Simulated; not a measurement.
SiO2:

```
Si O
1.0
     3.97557    2.29530    2.61654
    -3.97557    2.29530    2.61654
     0.00000   -4.59060    2.61654
Si O
3 6
Cartesian
  -0.8574 -1.4851 3.9248
  -0.8574 1.4851 3.9248
  1.7148 0.0000 3.9248
  -1.3237 2.2953 2.6165
  2.6496 -0.0013 2.6165
  -1.3259 -2.2940 2.6165
  0.7574 1.3118 3.9248
  0.7574 -1.3118 3.9248
  -1.5148 0.0000 3.9248
```

The cell comes from a database or a generator and needn't be the stable form of this composition.

```yaml
Program: an electronic-structure code
Task: relaxation of cell and atoms
Functional: RPBE
Dispersion: D3(BJ)
Potentials_or_basis: built-in PAW
Cutoff: "420 eV (not typed: the program's choice for these potentials)"
k_mesh: 5 × 5 × 5
Occupations: fermi-dirac, width 0.05 eV
Spin: no spin polarisation
```

At the start: volume 15.92 Å³/atom.

**Question.** Where does the relaxation end?

**Answer.** It ends after 9 steps and the volume is 15.75 Å³/atom (-1.0 %); space group R32 (No. 155, to 0.05 Å).

The path:
```tsv
step	energy change (eV)	largest force (eV/Å)	volume (Å³)
1	0.0000	0.5492	143.26
2	-0.0222	0.3875	143.65
3	-0.0516	0.0740	143.15
4	-0.0576	0.0341	141.91
5	-0.0577	0.0165	141.93
6	-0.0578	0.0001	141.92
7	-0.0547	0.0003	141.92
8	-0.0551	0.0015	141.76
9	-0.0545	0.0015	141.76
```

Final structure:
```
CELL_PARAMETERS angstrom
3.94449 2.27735 2.63008
-3.94449 2.27735 2.63008
0.00000 -4.55471 2.63008
ATOMIC_POSITIONS crystal
Si 0.28333 0.50000 0.71667
Si 0.50000 0.71667 0.28333
Si 0.71667 0.28333 0.50000
O 0.32664 0.67336 0.00000
O 0.67336 0.00000 0.32664
O 0.00000 0.32664 0.67336
O 0.69580 0.50000 0.30420
O 0.50000 0.30420 0.69580
O 0.30420 0.69580 0.50000
```

Caveat: the plane-wave basis is chosen anew once the cell has moved, so the energies of steps on either side of that aren't comparable; the pressure holds a Pulay correction of +0.4 GPa for the finite cutoff; the PAW data sets come from PBE, with cores solved anew for the run's functional, which leaves a small shift of forces and pressure.

Time and hardware: the RPBE+D3(BJ) cell relaxation behind this (9 atoms in its input) took 14 s (wall time) on 4 threads of Intel Xeon Platinum 8488C (Sapphire Rapids), with a peak memory of 0.52 GiB. The command was `dft run input.yaml --threads 4 --pin off --max-ram 11264MiB --backend cpu --events-out ev --progress --plain --runs-dir out`. The host was shared, so the time is rough. The program was a development build.
